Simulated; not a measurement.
**Gd2In**

```yaml
crystal:
  lattice:
    - [5.41300, 0.00000, 0.00000]
    - [-2.70650, 4.68780, 0.00000]
    - [0.00000, 0.00000, 6.75600]
  atoms:
    - { symbol: Gd, position: [0.33333, 0.66667, 0.75000] }
    - { symbol: Gd, position: [0.66667, 0.33333, 0.25000] }
    - { symbol: Gd, position: [0.00000, 0.00000, 0.00000] }
    - { symbol: Gd, position: [0.00000, 0.00000, 0.50000] }
    - { symbol: In, position: [0.33333, 0.66667, 0.25000] }
    - { symbol: In, position: [0.66667, 0.33333, 0.75000] }
```

Atom numbers follow the list: Gd1, Gd2, Gd3, Gd4, In5, In6.

The cell is COD entry 1522649, as deposited and not checked against the literature; nothing was relaxed.

Where the f shell is localised, expect the real compound to differ from this run without U.

Other magnetic orders may lie lower; this is the state that the run reached.

No spin–orbit coupling, which matters for the heavy atoms here.

All numbers are computed: DFT, PBE, all-electron LAPW, scalar-relativistic; DFT, PBE, PAW with the program's default frozen-core files, scalar-relativistic.

For LAPW: a Γ-centred 7×7×5 k mesh, Fermi–Dirac smearing of 0.03 eV, basis error target 0.5 meV/atom, spin-polarised from start moments Gd1 7, Gd2 7, Gd3 7, Gd4 7 μB. PAW takes a cutoff of 420 eV at this cell. The runs share mesh, smearing and spin set-up. Values come from LAPW unless marked.

```json
{
  "Pressure at this cell": "1.13 GPa",
  "Band gap": "none: bands cross the Fermi level, a metal",
  "Stress xx, yy, zz (compression positive)": "1.24, 1.24, 0.92 GPa",
  "Moment of the cell": "30.08 μB",
  "Moments in the spheres": "Gd1 7.24, Gd3 7.38, In5 -0.06 μB",
  "Density of states at the Fermi level (0.2 eV bin)": "5.41 states/eV per cell",
  "Löwdin charges (with 0.09 e of the cell spilling out of the atomic basis, so their sizes and signs hang on that basis)": "Gd1 0.34, Gd3 0.34, In5 -0.63 e",
  "Bader charges (from the PAW run)": "Gd1 +0.94, Gd3 +0.76, In5 -1.70 e",
  "Volume per atom": "28.57 Å³"
}
```

Timing: of two timed runs behind this (inputs of 6 atoms), the shorter took 57 s of wall time and the longer 2.9 min, on 2 threads (processor not recorded). The program was a development build.
